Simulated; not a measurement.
A plane-wave DFT run (scalar-relativistic PAW potentials unless the input names others): input and command.

```yaml
crystal:
  lattice:
    - [-2.7410212409, 2.7410212409, 2.7410212409]
    - [2.7410212409, -2.7410212409, 2.7410212409]
    - [2.7410212409, 2.7410212409, -2.7410212409]
  atoms:
    - { symbol: Mn, position: [0.0, 0.0, 0.0], spin: 0.74 }
    - { symbol: Ga, position: [0.0, 0.0, 0.5] }
    - { symbol: Ga, position: [0.0, 0.5, 0.0] }
    - { symbol: Ga, position: [0.5, 0.0, 0.0] }
    - { symbol: Ga, position: [0.5, 0.5, 0.5] }
basis:
  ecutwfc: 420
kpoints:
  mp_grid: { grid: [10, 10, 10] }
hamiltonian:
  xc: pbe
scf:
  occupations: { method: gaussian, width: 2.0 }
  max_iter: 80
output:
  forces: true
  eigenvalues: true
  stress: true
magnetization:
  spin_polarized: true
```

```bash
dft run input.yaml --threads 1 --pin off --max-ram 2560MiB --backend cpu --events-out ev --progress --plain --runs-dir out
```

Abridged log:
```
Basis set: ecut = 420 eV, 1553 PW (Γ), exchange–correlation on 64×64×64 points (8 copies of the dense FFT grid, shifted against one another)
Bands: 50, of which v1, the nominal top of the filled ones, is band 34 counted from 1 (33 counted from 0)
Symmetry: 48 space group operations
k-points: 47 of 1000
SCF iter   1: F=—  HF=-19033.356614 eV  |F-HF|=—  |Δ(HF+E_count)|=         —  Δρ=3.86e-2 (↑3.86e-2 ↓2.68e-2) dr2=2.62e0  dr2_m=3.76e-1  M=0.129 μB ∫|m|=0.180 μB  β_m=0.30  ethr=3.10e-3  ⟨swp⟩=5.9  Hψ=16456  notcnv=0
Mixer restart at iter 1: flushing history
spin=Collinear: Kerker preconditioning applied to the charge; magnetization (m = ρ↑ − ρ↓) channel mixes plain (no charge-response kernel on spin).
SCF iter   2: F=—  HF=-19033.153338 eV  |F-HF|=—  |Δ(HF+E_count)|=   2.03e-1  Δρ=2.93e-2 (↑1.91e-2 ↓2.93e-2) dr2=2.65e0  dr2_m=1.94e-1  M=0.120 μB ∫|m|=0.165 μB  β_m=0.56  ethr=3.10e-3  ⟨swp⟩=1.0  Hψ=5452  notcnv=0
SCF iter   3: F=—  HF=-19033.999873 eV  |F-HF|=—  |Δ(HF+E_count)|=   8.47e-1  Δρ=2.34e-2 (↑1.18e-2 ↓2.34e-2) dr2=2.13e0  dr2_m=6.50e-2  M=0.079 μB ∫|m|=0.111 μB  β_m=0.70  ethr=3.10e-3  ⟨swp⟩=1.1  Hψ=4731  notcnv=0
SCF iter   4: F=—  HF=-19033.944384 eV  |F-HF|=—  |Δ(HF+E_count)|=   5.55e-2  Δρ=3.56e-3 (↑3.56e-3 ↓3.56e-3) dr2=1.04e-1  dr2_m=1.60e-5  M=0.003 μB ∫|m|=0.007 μB  β_m=0.74  ethr=3.10e-3  ⟨swp⟩=1.8  Hψ=6098  notcnv=0  defer=3
SCF iter   5: F=—  HF=-19033.904031 eV  |F-HF|=—  |Δ(HF+E_count)|=   4.04e-2  Δρ=1.06e-2 (↑8.77e-3 ↓1.06e-2) dr2=2.98e-1  dr2_m=6.61e-4  M=-0.008 μB ∫|m|=0.010 μB  β_m=0.74  ethr=1.56e-4  ⟨swp⟩=2.0  Hψ=8417  notcnv=0  defer=19
SCF iter   6: F=—  HF=-19034.000299 eV  |F-HF|=—  |Δ(HF+E_count)|=   9.63e-2  Δρ=5.42e-3 (↑5.42e-3 ↓5.40e-3) dr2=9.53e-2  dr2_m=7.10e-7  M=0.000 μB ∫|m|=0.001 μB  β_m=0.87  ethr=1.56e-4  ⟨swp⟩=2.3  Hψ=8253  notcnv=0  defer=4
SCF iter   7: F=—  HF=-19034.024167 eV  |F-HF|=—  |Δ(HF+E_count)|=   2.39e-2  Δρ=7.92e-4 (↑7.92e-4 ↓4.78e-4) dr2=1.78e-3  dr2_m=3.38e-5  M=0.003 μB ∫|m|=0.004 μB  β_m=0.94  ethr=1.42e-4  ⟨swp⟩=2.0  Hψ=5900  notcnv=0  defer=1
SCF iter   8: F=—  HF=-19034.024545 eV  |F-HF|=—  |Δ(HF+E_count)|=   3.78e-4  Δρ=2.20e-4 (↑2.20e-4 ↓2.15e-4) dr2=1.90e-4  dr2_m=3.44e-8  M=0.000 μB ∫|m|=0.000 μB  β_m=0.97  ethr=2.65e-6  ⟨swp⟩=2.0  Hψ=5621  notcnv=0  defer=1
SCF iter   9: F=—  HF=-19034.024559 eV  |F-HF|=—  |Δ(HF+E_count)|=   1.36e-5  Δρ=1.74e-4 (↑1.72e-4 ↓1.74e-4) dr2=1.28e-4  dr2_m=1.43e-9  M=0.000 μB ∫|m|=0.000 μB  β_m=0.98  ethr=2.84e-7  ⟨swp⟩=2.1  Hψ=8218  notcnv=0
SCF iter  10: F=—  HF=-19034.024573 eV  |F-HF|=—  |Δ(HF+E_count)|=   1.45e-5  Δρ=9.46e-5 (↑9.46e-5 ↓9.42e-5) dr2=3.60e-5  dr2_m=8.08e-11  M=0.000 μB ∫|m|=0.000 μB  β_m=0.99  ethr=1.91e-7  ⟨swp⟩=1.5  Hψ=4764  notcnv=0  defer=1
SCF iter  11: F=—  HF=-19034.024574 eV  |F-HF|=—  |Δ(HF+E_count)|=   7.17e-7  Δρ=2.53e-5 (↑2.53e-5 ↓2.33e-5) dr2=2.10e-6  dr2_m=7.36e-10  M= 0.000 μB ∫|m|=0.000 μB  β_m=0.81  ethr=5.37e-8  ⟨swp⟩=2.0  Hψ=4991  notcnv=0  defer=1
SCF iter  12: F=—  HF=-19034.024574 eV  |F-HF|=—  |Δ(HF+E_count)|=   5.87e-8  Δρ=5.09e-6 (↑3.63e-6 ↓5.09e-6) dr2=7.45e-8  dr2_m=4.50e-10  M= 0.000 μB ∫|m|=0.000 μB  β_m=0.78  ethr=3.13e-9  ⟨swp⟩=2.0  Hψ=5486  notcnv=0  defer=1
SCF iter  13: F=—  HF=-19034.024574 eV  |F-HF|=—  |Δ(HF+E_count)|=  5.75e-10  Δρ=1.46e-6 (↑1.46e-6 ↓7.94e-7) dr2=3.69e-9  dr2_m=1.26e-10  M= 0.000 μB ∫|m|=0.000 μB  β_m=0.89  ethr=1.11e-10  ⟨swp⟩=2.0  Hψ=7058  notcnv=0  defer=1
SCF iter  14: F=-19034.024574 eV  HF=-19034.024574 eV  |F-HF|=2.98e-10  |Δ(HF+E_count)|=  6.40e-10  Δρ=4.16e-7 (↑4.16e-7 ↓3.16e-7) dr2=3.90e-10  dr2_m=2.97e-12  M= 0.000 μB ∫|m|=0.000 μB  ethr=5.51e-12  ⟨swp⟩=6.4  Hψ=16715  notcnv=0
SCF 1 converged in 14 iterations: F = -19034.024574 eV  dr2 = 3.90e-10
WARN: the starting moments were not kept: the SCF closed with an absolute magnetisation of 4.4e-6 μB, where they sum to 0.74 μB in size (1 site). That is at most 0.1 of that sum. Measured as dr2_m measures the in/out step, that magnetisation stands 1.8e-11 eV from none, at or under the dr2_threshold of 1.0e-7 eV: it is no larger than a step whose dr2_m would equal this threshold. The system may hold no moment; this SCF shows only that its start led to no more than that. To try another start: raise the starting moments (crystal.atoms[].spin, magnetization.per_species, magnetization.initial_magn ...
SCF converged after 14 iterations
Magnetization:  0.0000 μB (33.5000 up, 33.5000 down)
Absolute magnetization: 0.0000 μB (∫|ρ↑−ρ↓|, with the PAW one-centre terms)
Spin contamination: 0.0000 ħ² per cell (⟨S²⟩ above its minimum at these occupations)
Per-site moments (μB) at R_I (Å): [(-3.45871736e-6, 0.97919003), (6.64818506e-8, 0.97919003), (6.64818509e-8, 0.97919003), (6.64818506e-8, 0.97919003), (6.64818508e-8, 0.97919003)]
Free energy (F): -19034.024574 eV
Harris-Foulkes:  -19034.024574 eV  (|F-HF|=2.98e-10)
Internal energy: -19028.797256 eV  (E = F + TS)
E sigma→0 (E₀):  -19031.410915 eV
Entropy (-TS):   -5.227318 eV (-1045.464 meV/atom)
Fermi energy:    11.479211 eV
--- Forces (eV/Å), atoms counted from 1 ---
  atom   1  Mn     0.00000000     0.00000000     0.00000000
  atom   2  Ga     0.00000000     0.00000000     0.00000000
  atom   3  Ga     0.00000000     0.00000000     0.00000000
  atom   4  Ga     0.00000000     0.00000000     0.00000000
  atom   5  Ga     0.00000000     0.00000000     0.00000000
--- Stress (GPa, compression-positive) ---
       12.348475       0.000000       0.000000
        0.000000      12.348475       0.000000
        0.000000       0.000000      12.348475
  P = ⅓ Tr σ = 12.3485 GPa (123.485 kbar)
```

Question: What should be changed?

Answer: The fault is a smearing of electronvolts (scf.occupations: {"method": "gaussian", "width": 0.1} → {"method": "gaussian", "width": 2.0}, the first being the value of the sound run). Setting it back cures it. The run converged all the same, with an energy at zero smearing 49.43 meV/atom above the reference's, pressure 12.35 GPa, largest force 0.000 eV/Å, no gap on the mesh, so convergence alone doesn't show that an input is right. A reference run from the same start on usual settings converged with pressure 6.55 GPa, largest force 0.000 eV/Å, no gap on the mesh.

The run took 66 s on 1 thread of Intel(R) Xeon(R) Processor @ 2.50GHz (Skylake/Cascade Lake), with other jobs on the host, peak memory 0.59 GiB.